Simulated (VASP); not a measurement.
CsH, 2 atoms in the cell. The structure is cubic, space group Fm-3m (No. 225). Conventional cell: a = 6.376 Å, b = 6.376 Å, c = 6.376 Å, α = 90.00°, β = 90.00°, γ = 90.00°. Around Cs (site symmetry m-3m) lie 6 H at 3.19 Å. Around H (site symmetry m-3m) lie 6 Cs at 3.19 Å. 

* Program: VASP 6.6.1
* Task: electric field gradients
* Functional: PBE
* Potentials or basis: VASP PAW PBE potentials, release 64 (Cs_sv, H)
* Cutoff: 520 eV
* k mesh: 8 × 8 × 8
* Occupations: fermi-dirac, width 0.03 eV
* Spin: no spin polarisation
* Dipole correction: no
* Further INCAR settings: ALGO = Normal; EDIFF = 1e-08; NBANDS = 12

Potentials or basis: VASP PAW PBE potentials, release 64 (Cs_sv, H).

Run with:

```bash
$ cat potpaw_PBE.64/Cs_sv/POTCAR potpaw_PBE.64/H/POTCAR > POTCAR
$ mpirun -np 1 vasp_std > vasp.out
```

Hardware: 1 thread of AMD EPYC 9R45 (Zen 5), on a shared host.

**Question.** How long does it take, and how much memory?

**Answer.** It took 18 s on 1 thread of AMD EPYC 9R45 (Zen 5), on a shared host, peak memory 0.17 GiB. Counts: scf iterations 17, k points 29.
